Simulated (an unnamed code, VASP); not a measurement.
Given: the input of a run of the unnamed code on TiH2.

The input input.yaml:

```yaml
crystal:
  lattice:
    - [-1.5965, 1.5965, 2.1335]
    - [1.5965, -1.5965, 2.1335]
    - [1.5965, 1.5965, -2.1335]
  atoms:
    - { symbol: Ti, position: [0.0, 0.0, 0.0] }
    - { symbol: H, position: [0.25, 0.75, 0.5] }
    - { symbol: H, position: [0.75, 0.25, 0.5] }
hamiltonian:
  xc: lda
  pseudopotentials: { kind: paw }
kpoints:
  mp_grid: { grid: [12, 12, 12] }
scf:
  occupations: { method: gaussian, width: 0.1 }
  n_extra_bands: 7
output:
  forces: true
  stress: true
  eigenvalues: true
  dos: { projected: false, de: 0.05, nscf_kmesh: { grid: [18, 18, 18] } }
```

Potentials or basis: unnamed-code PAW.

The run is started by

```bash
$ dft run input.yaml --threads 1 --pin off --max-ram 3584MiB --backend cpu --events-out ev --progress --plain --runs-dir out
```

Q: Set up the same calculation for VASP 6.6.1. Potentials there: VASP PAW LDA potentials, release 64 (Ti_sv, H).

A: As run (the cutoff follows the program's own potentials):

Contents of run.py:

```python
from ase.calculators.vasp import Vasp
from ase.dft.dos import DOS
from ase.io import read

atoms = read('POSCAR')
calc = Vasp(
    directory='calc',
    xc='lda',
    pp='LDA',
    setups='recommended',
    prec='Accurate',
    encut=520,
    ediff=1e-06,
    ismear=0,
    sigma=0.1,
    lreal=False,
    lasph=True,
    nelm=80,
    algo='Fast',
    isif=2,
    lwave=False,
    lcharg=False,
    lmaxmix=4,
    lorbit=11,
    kpts=[12, 12, 12],
    gamma=True,
)
atoms.calc = calc

print('energy (eV):', atoms.get_potential_energy())
print('free energy (eV):', atoms.get_potential_energy(force_consistent=True))
print('forces (eV/A):')
print(atoms.get_forces())
print('stress (eV/A^3, Voigt):', atoms.get_stress())
print('Fermi level (eV):', calc.get_fermi_level())
dos = DOS(calc, width=0.05, window=(-10, 10), npts=301)
print('E - E_F (eV), DOS (1/eV)')
for e, g in zip(dos.get_energies(), dos.get_dos()):
    print(f'{e:8.3f} {g:10.4f}')
```

The input POSCAR:

```
TiH2
1.0
   -1.5965000000      1.5965000000      2.1335000000
    1.5965000000     -1.5965000000      2.1335000000
    1.5965000000      1.5965000000     -2.1335000000
Ti H
1 2
Direct
    0.0000000000      0.0000000000      0.0000000000
    0.2500000000      0.7500000000      0.5000000000
    0.7500000000      0.2500000000      0.5000000000
```

Potentials or basis: VASP PAW LDA potentials, release 64 (Ti_sv, H).

The run is started by

```bash
$ python run.py
```

Both were run:

|  | VASP | unnamed code | unnamed code less VASP |
| --- | --- | --- | --- |
| gap on the k mesh at the Fermi level (eV) | none | none | - |
| pressure (GPa) | -8.6 | -8.9 | -0.33 |
| largest component of the traceless stress (GPa) | 0.07 | 0.05 | -0.018 |

A gap of «none» marks a metal or a gap that the smearing closes.

Caveats: the PAW data sets come from PBE, with cores solved anew for the run's functional, which leaves a small shift of forces and pressure (unnamed code); the density of states is complete only up to the lowest level of the last band computed (unnamed code).

How long it took:

|  | unnamed code | VASP |
| --- | --- | --- |
| wall time | 7.6 s | not given |
| run on | 1 thread | 1 core |
| processor | Intel Xeon at 2.3 GHz | Intel Xeon Platinum 8488C (Sapphire Rapids) |
| launch command | `dft run input.yaml --threads 1 --pin off --max-ram 3584MiB --backend cpu --events-out ev --progress --plain --runs-dir out` | `python run.py` |

Each time is that of a single run on a shared host, so it is rough. A time includes anything else that the run computed. The unnamed code was a development build. These times show the scale of the cost.
